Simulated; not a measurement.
**KRb₂InF₆, a database entry at a rescaled volume**

```xyz
10
Lattice="0.0000 6.4780 0.0000 6.4780 0.0000 0.0000 3.2390 3.2390 -4.5907" Properties=species:S:1:pos:R:3 pbc="T T T"
In    0.0000    0.0000    0.0000
K     3.2390    3.2390    0.0000
Rb    3.2390    6.4780   -2.2953
Rb    6.4780    3.2390   -2.2953
F     8.4667    4.9297   -4.5907
F     4.7872    5.2277    0.0000
F     1.2502    4.7872    0.0000
F     1.6908    1.2502    0.0000
F     3.2390    3.2390   -2.6259
F     6.4780    6.4780   -1.9648
```

Method: PBE, no spin polarisation; PAW, plane waves to 420 eV, 6×6×6 Γ-centred mesh, fermi-dirac occupations (width 0.1 eV), atoms fixed.

Task: Is it stable against the elements?

Result: -2.70 eV an atom against the elements' usual phases (free molecules for gases, crystals otherwise, with no correction for O₂ or N₂), so it is bound against them; other compounds may still compete. Relaxing would lower it.

Task: What is the character of the valence top and the conduction bottom?

Result: Within 0.7 eV of the edges, the states project mainly on F p (97 %) below the gap and on Rb s (46 %), In s (15 %) and K s (14 %) above it.

Task: Where is the largest force?

Result: The largest is on F9 (and as large on other atoms): 2.02 eV/Å, components (0.00, 0.00, 2.02). It makes 180° with the line to a nearest neighbour, In1 at 1.96 Å, pointing away from it.

Task: Is the cell too large or too small?

Result: The pressure is 3.3 GPa (compression positive), so with the atoms held at these fractions the cell would first expand; the forces are large, so a full relaxation may end otherwise. The principal stresses 1.9, 1.9, 6.1 GPa differ, so its shape would change too.

Task: Metal or insulator? Give the gap.

Result: The gap is 5.55 eV, indirect (the least direct gap found is 5.65 eV).

Task: Describe some of the short contacts.

Result: In–F at 1.96 Å: least valence density 0.71 e/Å³ and ELF 0.17 there. K–F at 2.52 Å: least valence density 0.16 e/Å³ and ELF 0.04 there, a closed-shell (ionic or weak) contact. Rb–F at 3.04 Å: least valence density 0.07 e/Å³ and ELF 0.02 there, a closed-shell (ionic or weak) contact. These are pseudo-fields; inside the PAW spheres they differ from the all-electron ones.

Origin: a database entry at a rescaled volume. Caveats: forces this large suggest misplaced atoms in the database entry; atoms or cell far from equilibrium.

Timing: the run behind this (10 atoms in its input) needed 19 s of wall time on one thread (processor not recorded). The program was a development build.
